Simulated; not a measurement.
A first try at a band structure of CaSe, space group F-43m, using the program's Python interface.

The cells in order, each with its output:

**Cell 1**
```python
import dft as az
from ase import Atoms
import matplotlib.pyplot as plt
import numpy as np
from pymatgen.core import Structure
```

**Cell 2**
```python
atoms = Atoms(
    ["Ca", "Se"],
    scaled_positions=[
        [0.0, 0.0, 0.0],
        [0.75, 0.75, 0.75],
    ],
    cell=[
        [0.0, 3.3, 3.3],
        [3.3, 0.0, 3.3],
        [3.3, 3.3, 0.0],
    ],
    pbc=True,
)
crystal = az.Crystal.from_ase(atoms)

crystal.resolved().tree()["lattice"]
```
Output:
```text
((0.0, 3.3, 3.3), (3.3, 0.0, 3.3), (3.3, 3.3, 0.0))
```

**Cell 3**
```python
path = [
    ("K", (-0.375, 0.0, 0.375)),
    ("G", (0.0, 0.0, 0.0)),
    ("L", (0.0, 0.0, 0.5)),
    ("W", (-0.5, -0.25, 0.25)),
    ("X", (-0.5, -0.5, 0.0)),
]
base = (
    crystal.calculation()
    .occupations("gaussian")
    .basis(650)
    .functional("r2SCAN")
    .kpoints(length=14)
    .pseudopotentials("uspp")
    .band_structure([point for _, point in path], intervals=6)
    .scf(extra_bands=10)
)
def show(event):
    row = event["data"]
    if event["event"] == "scf_iter" and row.get("harris_foulkes_ev") is not None:
        print(f"  iteration {row['iter']:3d}  Harris-Foulkes {row['harris_foulkes_ev']:.5f} eV  residual {row['dr2_ev']:.2e}")
```
Output:
```text
Traceback (most recent call last):
  File "<cell 3>", line 14, in <module>
    .pseudopotentials("uspp")
     ~~~~~~~~~~~~~~~~^^^^^^^^
  ...
dft.errors.InputError: .pseudopotentials('uspp'): not one of nc, nc_fr, paw, paw_fr, all_electron  [hamiltonian.pseudopotentials.kind]
```

Find the fault and give the corrected session.

The fault: that kind of potential isn't served. The correction:

```diff
--- before
+++ after
@@
     .kpoints(length=14)
-    .pseudopotentials("uspp")
     .band_structure([point for _, point in path], intervals=6)
```

Run as a notebook:

(earlier cells as before)

```python
path = [
    ("K", (-0.375, 0.0, 0.375)),
    ("G", (0.0, 0.0, 0.0)),
    ("L", (0.0, 0.0, 0.5)),
    ("W", (-0.5, -0.25, 0.25)),
    ("X", (-0.5, -0.5, 0.0)),
]
base = (
    crystal.calculation()
    .occupations("gaussian")
    .basis(650)
    .functional("r2SCAN")
    .kpoints(length=14)
    .band_structure([point for _, point in path], intervals=6)
    .scf(extra_bands=10)
)
def show(event):
    row = event["data"]
    if event["event"] == "scf_iter" and row.get("harris_foulkes_ev") is not None:
        print(f"  iteration {row['iter']:3d}  Harris-Foulkes {row['harris_foulkes_ev']:.5f} eV  residual {row['dr2_ev']:.2e}")
```

```python
res = base.session().plan().execute(on_event=show)
rep = res.report

sorted(key for key in rep if key.endswith("_ev"))
```

      iteration   1  Harris-Foulkes -7303.80043 eV  residual 2.70e-02
      iteration   2  Harris-Foulkes -7303.83165 eV  residual 1.72e-03
      iteration   3  Harris-Foulkes -7303.83175 eV  residual 2.73e-04
      iteration   4  Harris-Foulkes -7303.83189 eV  residual 6.27e-05
      iteration   5  Harris-Foulkes -7303.83191 eV  residual 2.56e-06
      iteration   6  Harris-Foulkes -7303.83191 eV  residual 4.14e-08
    ['band_edges_ev', 'eigenvalues_ev', 'energy_sigma0_ev', 'entropy_ts_ev', 'fermi_energy_ev',
     'free_energy_ev', 'gap_by_band_count_ev', 'harris_foulkes_ev', 'internal_energy_ev',
     'lagrangian_above_aufbau_ev', 'lagrangian_ev', 'lagrangian_sigma0_ev', 'loop_eigenvalues_ev',
     'loop_fermi_energy_ev', 'occupations_fermi_energy_ev', 'residual_norms_ev']

```python
for key in ("converged", "n_iterations", "n_electrons", "n_kpoints", "n_pw", "n_symmetry_ops", "free_energy_ev", "fermi_energy_ev"):
    print(f"{key:18s} {rep[key]}")
```

    converged          True
    n_iterations       6
    n_electrons        26.0
    n_kpoints          8
    n_pw               2733
    n_symmetry_ops     24
    free_energy_ev     -7303.831906465933
    fermi_energy_ev    4.502736645084095

```python
final = Structure(res.lattice.cell_ang, [s.symbol for s in res.lattice.sites], [s.position_frac for s in res.lattice.sites])
for index, (site, neighbours) in enumerate(zip(final, final.get_all_neighbors(5.5))):
    first = min(n.nn_distance for n in neighbours)
    shell = [n for n in neighbours if n.nn_distance < 1.15 * first]
    mean = sum(n.nn_distance for n in shell) / len(shell)
    print(f"atom {index} {site.specie.symbol}: {len(shell)} neighbours within 1.15 of the shortest distance, mean {mean:.3f} A")

bands = res.band_structure()
fermi = bands.fermi_energy_ev
print(f"zero of the bands: {fermi:.3f} eV, the Fermi level found on the SCF mesh")
reciprocal = 2 * np.pi * np.linalg.inv(res.lattice.cell_ang).T
steps = np.linalg.norm(np.diff(bands.kpoints_frac @ reciprocal, axis=0), axis=1)
distance = np.concatenate([[0], np.cumsum(steps)])
fig, ax = plt.subplots(figsize=(5, 4))
for channel, colour in zip(bands.channels, ("C0", "C3")):
    ax.plot(distance, channel.eigenvalues_ev - fermi, colour, lw=1)
ax.set_xticks(distance[::6], [label for label, _ in path])
ax.set(ylim=(-8, 8), ylabel="E - E_F (eV)", xlim=(0, distance[-1]))
ax.grid(axis="x")
fig.savefig("bands.png", dpi=100)
first = bands.channels[0].eigenvalues_ev - fermi
near = np.argsort(np.abs(first.mean(axis=0)))[:4]
for band in sorted(near):
    print(f"band {band + 1}: {first[:, band].min():.3f} to {first[:, band].max():.3f} eV")
```

    atom 0 Ca: 4 neighbours within 1.15 of the shortest distance, mean 2.858 A
    atom 1 Se: 4 neighbours within 1.15 of the shortest distance, mean 2.858 A
    zero of the bands: 4.503 eV, the Fermi level found on the SCF mesh
    band 11: -3.039 to -1.907 eV
    band 12: -2.495 to -1.836 eV
    band 13: -1.942 to -1.821 eV
    band 14: 1.814 to 3.745 eV

Absolute energies stand on the zero of these potentials, so only differences at equal settings mean something. A total without «per atom» is that of the cell as typed. Semilocal gaps usually lie well under measured ones. Only differences from the Fermi energy are physical; the zero of the scale is a convention. In a crystal with a gap the Fermi level's place inside it depends on smearing and mesh. The structure comes from a database of computed cells and needn't be a stable or known phase. Levels are Kohn-Sham eigenvalues on this mesh, without spin-orbit coupling. It ran for 8.7 s on 1 thread of Arm Neoverse V2 (shared host), peak memory 0.59 GiB.
